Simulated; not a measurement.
## AgAu: equation of state with PBEsol

The system is AgAu.

```
Au Ag
1.0
     2.93517    0.00000    0.00000
    -1.46758    2.54193    0.00000
     0.00000    0.00000    4.69691
Au Ag
1 1
Cartesian
  1.4676 0.8473 0.0000
  0.0000 0.0000 2.3485
```

The cell comes from a database or a generator and needn't be the stable form of this composition.

* Program: an electronic-structure code
* Task: equation of state
* Functional: PBEsol
* Potentials or basis: all-electron LAPW, scalar-relativistic
* Basis error allowed: 0.001 eV/atom
* k mesh: 10 × 10 × 6
* Occupations: fermi-dirac, width 0.05 eV
* Spin: no spin polarisation

| Quantity | Value |
| --- | --- |
| Equilibrium volume | 16.86 Å³/atom |
| Bulk modulus at fixed shape and positions | 141 GPa |
| Pressure derivative of the bulk modulus | 5.6 |

Energy against volume, from the lowest point:
```tsv
volume (Å³/atom)	energy (meV/atom)
16.470	4.10
16.821	0.00
17.171	2.44
17.522	10.54
17.872	23.58
18.223	40.93
18.573	62.02
```

All runs of the series together: 4.9 min on 1 thread of Intel(R) Xeon(R) Processor @ 2.70GHz, with other jobs on the host.

Caveat: the cell was scaled at fixed shape and fractional positions, which overstates the stiffness of a crystal with free parameters, most of all of layers and chains. Spin-orbit coupling is left out, which matters for the levels of Au.
